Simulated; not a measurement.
**Li: strain and displacement**

```xyz
2
Lattice="3.0148 0.0000 0.0000 -1.5074 2.6109 0.0000 0.0000 0.0000 5.1083" Properties=species:S:1:pos:R:3 pbc="T T T"
Li    0.0000    1.7406    1.2771
Li    1.5074    0.8703    3.8312
```

Atoms are numbered in the order listed.

The cell is the one relaxed in the Materials Project (mp-10173), not relaxed further here; entries there can be hypothetical.

Level of theory: DFT, r2SCAN, all-electron LAPW, scalar-relativistic.

Sampling and basis: a Γ-centred 14×14×7 k mesh, Fermi–Dirac smearing of 0.05 eV, basis error target 1 meV/atom, no spin polarisation.

The unchanged cell is at 0.60 GPa.

In a metal, stresses and small energies carry noise from the k mesh.

x, y and z are the Cartesian axes of the cell as listed; fractional coordinates follow a strain, and an engineering shear is twice the off-diagonal strain component.

(1) One change gave: energy change under 1 meV/atom; stress change (xx, yy, zz, yz, xz, xy) -0.02, 0.00, 0.03, -0.10, -0.10, -0.14 GPa, compression positive. Which change was it?
A. equal xy, yz and zx engineering shear strains of +1.5 %
B. atom 2 (Li) moved by (0.0849, 0.0849, 0.0000) Å
C. z strained by +4 % at fixed volume

Answers

(1) A. For z strained by +4 % at fixed volume: energy change +10 meV/atom; stress change (xx, yy, zz, yz, xz, xy) 0.59, 0.59, -1.13, 0.00, 0.00, 0.00 GPa, compression positive. For atom 2 (Li) moved by (0.0849, 0.0849, 0.0000) Å: energy change under 1 meV/atom; stress change (xx, yy, zz, yz, xz, xy) 0.08, -0.13, 0.04, 0.00, 0.00, 0.09 GPa, compression positive; change of the force on Li2 (-0.015, -0.013, 0.000) eV/Å.

Time and hardware: 4 timed runs behind this (inputs of 2 atoms) needed 1.1 to 6.2 s of wall time each, on one thread of Intel Xeon 6975P-C (Granite Rapids), where recorded. Launch command: `dft run input.yaml --threads 1 --pin off --max-ram 2048MiB --backend cpu --events-out ev --progress --plain --runs-dir out`. Some hosts were shared, so the times are rough. The program was a development build.
